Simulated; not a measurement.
**Zr: a prediction, then the measurements**

Computed with DFT PBE, scalar-relativistic, plane waves, PAW.

Plane waves to 420 eV, a k mesh through Γ of 18×18×8 on the computed 2-atom cell and Gaussian smearing (0.10 eV); no spin polarisation.

Relaxed structure, symmetry kept:

```
Zr
1.0
     3.23363    0.00000    0.00000
    -1.61681    2.80040    0.00000
     0.00000    0.00000    5.16749
Zr
2
Direct
  0.33333 0.66667 0.25000
  0.66667 0.33333 0.75000
```

| Quantity | Value |
| --- | --- |
| Space group | P6_3/mmc (No. 194) |
| Volume per atom | 23.40 Å³ |
| Formation energy from the elements' standard states (uncorrected) | -0.001 eV/atom |
| Kohn–Sham band gap | none (metal) |
| Density of states at the Fermi level | 1.70 states/eV per cell |
| Löwdin character within 0.5 eV of the Fermi level | Zr 4d 90 %, unprojected 4 % |
| Bulk modulus | 93 GPa |
| Its pressure derivative | 3.1 |
| Bader charges (e) | Zr (2 in the cell) 0.00 |

**Measured values to compare with.**

A printed reference work, data compilation reports, for a bulk crystal of Zr at 298.15 K: lattice constant a 3.232 Å; lattice constant c 5.147 Å.

Against the measured lattice constant a of Zr, 3.232 Å (298.15 K; a printed reference work, data compilation), the calculated 3.234 Å is off by +0.1 %. Measured lattice constant c of Zr: 5.147 Å (298.15 K; a printed reference work, data compilation). This calculation gives 5.167 Å (+0.4 %). The calculation is for 0 K without zero-point motion.

Time and hardware: 7 of the runs behind this (inputs of 2 atoms) took 11 to 22 s of wall time each (median 16 s), on 1 to 2 threads of Arm Neoverse V1 or Arm Neoverse V2 (where recorded). Among them: PBE cell relaxation, 11 s on 2 threads; PBE fixed-volume relaxation (4 runs), 16 to 18 s each on one thread; PBE single point, 22 s on one thread. This isn't a like-for-like benchmark. Some hosts were shared, and the program was a development build.
